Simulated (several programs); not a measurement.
LuN (started from an entry of an open crystallographic database), relaxed with r2SCAN in the unnamed code, was computed with several methods. Space group Fm-3m (No. 225), cubic; a = 4.738 Å in the conventional setting, 13.29 Å³ an atom. Around Lu lie 6 N at 2.37 Å; around N lie 6 Lu at 2.37 Å. Spin-unpolarised throughout.

Space group Fm-3m (No. 225). a = 4.738 Å, b = 4.738 Å, c = 4.738 Å, α = 90.00°, β = 90.00°, γ = 90.00°
```csv
atom,site,symmetry,x,y,z
Lu,4a,m-3m,0.0000,0.0000,0.0000
N,4b,m-3m,0.5000,0.0000,0.0000
```

Gaps and times are for a single point on this cell; volume and bulk modulus come from each method's own relaxation or energy curve at fixed shape. Times are rough, from shared hosts (AMD EPYC 7R13 Processor; Arm Neoverse V1), and each method has its own mesh and cell size. A star marks a curve whose lowest point is an end point. PM7 (MOPAC), GFN1-xTB (tblite), GFN2-xTB (tblite) treat a cluster of cells at its zone centre, which samples few k points: where these miss a band edge, the gap comes out too large for that reason alone. Gaps from k meshes are read at a limited set of points (mesh, symmetry points, PBE's band edges), so each method's own least gap may be somewhat smaller. xTB and the PM methods were fitted mostly to molecules, and can miss a solid's gap by electronvolts. Times of the plane-wave ladder aren't listed, since it ran on unlike processors and cards. d marks a direct gap, i an indirect one (no mark: not told apart), a dash a value that wasn't computed or didn't pass its checks.

| method | kind | gap (eV) | own volume (Å³/atom) | bulk modulus (GPa) | atoms computed | processor time |
| --- | --- | --- | --- | --- | --- | --- |
| PBEsol | semilocal | – | 12.99 | – | 2 | – |
| light PBE (260 eV and a coarse mesh) | light plane-wave | overlap 0.06 | – | – | 2 | 0.73 s |
| LDA | semilocal | overlap 0.27 | 12.62 | – | 2 | – |
| PBE | semilocal | overlap 0.15 | 13.49 | 170 | 2 | – |
| r2SCAN | semilocal | 0.20 i | 13.29 | 185 | 2 | – |
| GFN1-xTB (tblite) | tight binding | 0.06 | – | – | cluster | – |
| GFN2-xTB (tblite) | tight binding | 0.27 | 14.82* | 47* | cluster | – |
| PBE+SOC | semilocal | overlap 0.19 | – | – | 2 | – |
| PBE0 | hybrid | 1.50 i | – | – | 2 | – |
| HSE06 | hybrid | 0.85 i | 13.47 | – | 2 | – |
| PM7 (MOPAC) | semi-empirical | 3.08 | – | – | cluster | – |
| HSE06+SOC | hybrid | 0.79 i | – | – | 2 | – |

**Question.** How far from the measured values lie the methods that can be set against them?

**Answer.**
- Volume, measured 13.45 Å³ an atom: PBEsol -3.4 %, LDA -6.1 %, PBE +0.3 %, r2SCAN -1.2 %, HSE06 +0.1 %.
The calculations are for a static lattice; samples hold vibrations, temperature and, in optical gaps, excitons. A measured value is shown where most reports agree with it, and only for the quantities listed. Sources: 13.45 Å³ an atom (from the lattice constants; a axis; “Pressure-induced formation of cubic lutetium hydrides derived from trigonal LuH3”; literature value quoted from a cited reference; 2023; arxiv:2304.04310).

Only the rows marked +SOC include spin-orbit coupling.
